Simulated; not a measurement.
# Ni: the effect of functional

Crystal: Ni.

```
Ni
1.0
     2.46424    0.00000    0.00000
    -1.23212    2.13409    0.00000
     0.00000    0.00000    4.09978
Ni
2
Direct
  0.66667 0.33333 0.75000
  0.33333 0.66667 0.25000
```

This isn't the form of Ni at room conditions, which is fcc.

The cell isn't the ideal one: volume scaled by 1.02.

Alike in all runs:

| Property | Result |
| --- | --- |
| Program | unnamed code |
| Task | single point |
| Potentials or basis | all-electron LAPW, scalar-relativistic |
| Cutoff | 318 eV (chosen from the basis error) |
| Basis error allowed | 0.001 eV/atom |
| k mesh | 12 × 12 × 7 |
| Occupations | fermi-dirac, width 0.05 eV |
| Spin | collinear spin, ferromagnetic start |
| Starting moments | [1.0, 1.0] μB |

One run gave: pressure -7.0 GPa; moment 1.32 μB. Which functional did it use?
A. PBEsol
B. LDA
C. r2SCAN

A.

```csv
functional,pressure (GPa),moment (μB)
LDA,-14.7,1.26
PBEsol,-7.0,1.32
r2SCAN,-4.3,1.50
```

Wall-clock times with 2 atoms in the input: LDA single point, 34 s; PBEsol single point, 39 s; r2SCAN single point, 75 s. They ran on 2 threads of AMD EPYC 7R43 (Zen 3). Each time covers all that its run computed. The hosts were shared with other jobs. The program was a development build.
